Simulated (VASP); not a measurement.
Input of a VASP 6.6.1 run:

File INCAR:

```
SYSTEM = SiRu
PREC = Accurate ; ENCUT = 520
EDIFF = 1E-7 ; ISMEAR = 0
SIGMA = 0.1 ; LREAL = .FALSE.
LASPH = .TRUE. ; NELM = 100
ALGO = Fast ; ISIF = 2
LWAVE = .FALSE. ; LCHARG = .TRUE.
GGA = CA ; LELF = .TRUE.
LVHAR = .TRUE. ; NBANDS = 16
```

KPOINTS

```
regular mesh
0
G
  6 6 6
  0 0 0
```

The input POSCAR:

```
SiRu
1.0
    2.9161240700      0.0000000000      0.0000000000
    0.0000000000      2.9161240700      0.0000000000
    0.0000000000      0.0000000000      2.9161240700
Si Ru
1 1
Direct
    0.5000000000      0.5000000000      0.5000000000
    0.0000000000      0.0000000000      0.0000000000
```

Potentials or basis: VASP PAW LDA potentials, release 64 (Si, Ru_pv).

Run with:

```bash
$ cat potpaw_LDA.64/Si/POTCAR potpaw_LDA.64/Ru_pv/POTCAR > POTCAR
$ mpirun -np 1 vasp_std > vasp.out
```

(1) Predict the band gap on the k mesh.

(2) Estimate the pressure.

## Answers

(1) none (metal or under the smearing width).

(2) -5.2 GPa.

Cost: the LDA single point behind this (2 atoms in its input) took 3.3 s of wall time on one MPI rank of Intel Xeon 6975P-C (Granite Rapids). The host was shared with other jobs, which can slow a run.
